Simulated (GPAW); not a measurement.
**HfPbO3: changing the Hubbard U on Hf d**

```cif
data_structure
_symmetry_space_group_name_H-M 'Pm-3m'
_symmetry_Int_Tables_number 221
_cell_length_a 4.1555
_cell_length_b 4.1555
_cell_length_c 4.1555
_cell_angle_alpha 90.000
_cell_angle_beta 90.000
_cell_angle_gamma 90.000
_cell_volume 71.76
loop_
_atom_site_label
_atom_site_type_symbol
_atom_site_symmetry_multiplicity
_atom_site_Wyckoff_symbol
_atom_site_fract_x
_atom_site_fract_y
_atom_site_fract_z
_atom_site_occupancy
Pb1 Pb 1 a 0.00000 0.00000 0.00000 1
Hf1 Hf 1 b 0.50000 0.50000 0.50000 1
O1 O 3 c 0.50000 0.50000 0.00000 1
```

The cell comes from a database or a generator and needn't be the stable form of this composition.

Kept alike: task band structure; functional PBEsol; k mesh 7 × 7 × 7; occupations fermi-dirac, width 0.05 eV; no spin polarisation. Program: GPAW, PAW data sets generated for this functional, cutoff 800 eV. The mesh is that of the run's cell of 5 atoms. No spin-orbit coupling.

```csv
"Hubbard U on Hf d, U (eV)",band gap (eV),pressure (GPa)
0,2.303,-4.04
1,?,?
2,2.282,-1.62
3,2.272,-0.35
4,2.263,0.98
6,2.243,3.77
8,2.225,6.75
```

Pressure is positive in compression; the values hold the error of the finite cutoff, so their zero can differ a little from the energy's minimum. U acts here on a shell without spin polarisation. Spin-orbit coupling, left out here, moves the band edges of heavy atoms and can close or invert small gaps. How U acts hangs on the program's projectors. Gaps are the smaller of the mesh's and the band path's.

Problem. Fit the rows shown and predict the run at 1 eV.

Solution. A least-squares line through the rows shown is band gap = -0.00973 U + 2.302 (largest miss 0.0010); at U = 1 it gives 2.292 eV. A least-squares parabola through the rows shown is pressure = 0.02352 U² + 1.1605 U - 4.039 (largest miss 0.004); at U = 1 it gives -2.85 GPa. The run gave: band gap 2.293 eV; pressure -2.86 GPa.

Wall-clock times with 5 atoms in the input: PBEsol band structure, 3.6 min; PBEsol+U band structure (6 runs), 3.6 to 3.9 min each. They ran on one thread of Arm Neoverse V2. This isn't a like-for-like benchmark. The hosts were shared with other jobs.
